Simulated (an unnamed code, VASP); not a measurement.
**CdI2 in VASP and in the unnamed code**

Contents of INCAR:

```
ALGO     = Normal         # electronic algorithm
EDIFF    = 1E-7           # SCF threshold, eV
ENCUT    = 520            # plane-wave cutoff, eV
GGA      = PS             # functional
ISIF     = 2              # what is computed and relaxed
ISMEAR   = -1             # smearing method
LASPH    = True           # aspherical terms in the spheres
LCHARG   = False          # write CHGCAR
LREAL    = False          # projectors in reciprocal space
LWAVE    = False          # write WAVECAR
NBANDS   = 20             # bands
NELM     = 100            # most SCF steps
PREC     = Accurate       # precision mode
SIGMA    = 0.05           # smearing width, eV
```

KPOINTS

```
k-points
0
Gamma
  7 7 4
```

The input POSCAR:

```
CdI2
1.0
    4.1573634454      0.0000000000      0.0000000000
   -2.0786817227      3.6003823565      0.0000000000
    0.0000000000      0.0000000000      6.7189811197
I Cd
2 1
Direct
    0.6666666667      0.3333333333      0.7508000000
    0.3333333333      0.6666666667      0.2492000000
    0.0000000000      0.0000000000      0.0000000000
```

File input.yaml:

```yaml
crystal:
  lattice:
    - [4.1573634454, 0.0, 0.0]
    - [-2.0786817227, 3.6003823565, 0.0]
    - [0.0, 0.0, 6.7189811197]
  atoms:
    - { symbol: I, position: [0.6666666667, 0.3333333333, 0.7508] }
    - { symbol: I, position: [0.3333333333, 0.6666666667, 0.2492] }
    - { symbol: Cd, position: [0.0, 0.0, 0.0] }
hamiltonian:
  xc: pbesol
  pseudopotentials: { kind: paw }
kpoints:
  mp_grid: { grid: [7, 7, 4] }
scf:
  occupations: { method: fermi_dirac, width: 0.05 }
output:
  forces: true
  stress: true
  eigenvalues: true
  write_density: true
  write_potential: true
  elf: true
  volumetric_format: npy
```

Change from the starting cell: volume scaled by 0.94.

Alike in both runs: task single point; functional PBEsol; k mesh 7 × 7 × 4; occupations fermi-dirac, width 0.05 eV; no spin polarisation.

|  | VASP | unnamed code |
| --- | --- | --- |
| version | VASP 6.6.1 | unnamed code |
| potentials or method | VASP PAW PBE potentials, release 64 (I, Cd) | unnamed-code PAW |
| plane-wave cutoff (eV) | 520 | 420 |
| valence electrons in the cell | 26 | 54 |

```tsv
	VASP	unnamed code	unnamed code less VASP
gap on the k mesh at the Fermi level (eV)	2.37	2.38	+0.011
least direct gap on the mesh (eV)	2.70	2.71	+0.009
pressure (GPa)	2.2	2.0	-0.18
largest component of the traceless stress (GPa)	0.05	0.07	+0.014
rms of the force components (eV/Å)	0.145	0.130	-0.0148
```

Atom by atom the forces differ by 0.015 eV/Å (rms over components). The two sets of potentials don't hold the same shells in valence.

Caveats: spin-orbit coupling is left out, which moves the levels of the heavy elements; this functional lacks dispersion, which binds the layers, so the pressure and a relaxed spacing across them are unreliable; the PAW data sets were made with another functional, which shifts forces and pressure a little (VASP); an odd mesh through Γ misses points on the zone boundary, where band edges often lie (VASP); odd divisions of the mesh miss points on the zone boundary, where band edges often lie, so the gap on the mesh can be too wide (unnamed code); the PAW data sets come from PBE, with cores solved anew for the run's functional, which leaves a small shift of forces and pressure (unnamed code).

Time and hardware:

|  | VASP | unnamed code |
| --- | --- | --- |
| wall time | not given | 4.2 s |
| run on | 1 core | 2 threads |
| processor | Intel Xeon Platinum 8559C (Emerald Rapids) | Intel Xeon at 2.7 GHz |
| launch command | `mpirun -np 1 vasp_std > vasp.out` | `dft run input.yaml --threads 2 --pin off --max-ram 5632MiB --backend cpu --events-out ev --progress --plain --runs-dir out` |

Each run was timed once on a shared host, so it is rough. A time includes anything else that the run computed. The unnamed code was a development build. These times show the scale of the cost.
